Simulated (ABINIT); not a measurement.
Crystal: YN.

```
Y N
1.0
     0.00000    2.43850    2.43850
     2.43850    0.00000    2.43850
     2.43850    2.43850    0.00000
Y N
1 1
Direct
  0.00000 0.00000 0.00000
  0.50000 0.50000 0.50000
```

| Property | Result |
| --- | --- |
| Program | ABINIT 10.8.3 (patched build) |
| Task | relaxation of cell and atoms |
| Functional | PBE |
| Potentials or basis | JTH PAW PBE v2.0 |
| Cutoff | 707 eV |
| k mesh | 9 × 9 × 9 |
| Occupations | fermi-dirac, width 0.05 eV |
| Spin | no spin polarisation |

At the start: pressure 3.0 GPa; volume 14.50 Å³/atom.

**Question.** Where does the relaxation end?

**Answer.** Over 3 steps the energy falls by 2.2 meV/atom and the volume is 14.76 Å³/atom (+1.8 %); space group Fm-3m (No. 225, to 0.05 Å).

The path:
```csv
step,energy change (eV),largest force (eV/Å),pressure (GPa),volume (Å³)
1,0.0000,0.0000,2.96,29.00
2,-0.0035,0.0000,1.44,29.26
3,-0.0045,0.0000,0.02,29.52
```

Final structure:
```
Y N
1.0
     0.00000    2.45300    2.45300
     2.45300    0.00000    2.45300
     2.45300    2.45300    0.00000
Y N
1 1
Direct
  0.00000 0.00000 0.00000
  0.50000 0.50000 0.50000
```

Cost: the PBE cell relaxation behind this (2 atoms in its input) needed 56 s of wall time on one thread of Arm Neoverse V2. Command: `abinit run.abi > log 2>&1`. The host was shared, so the time is rough.
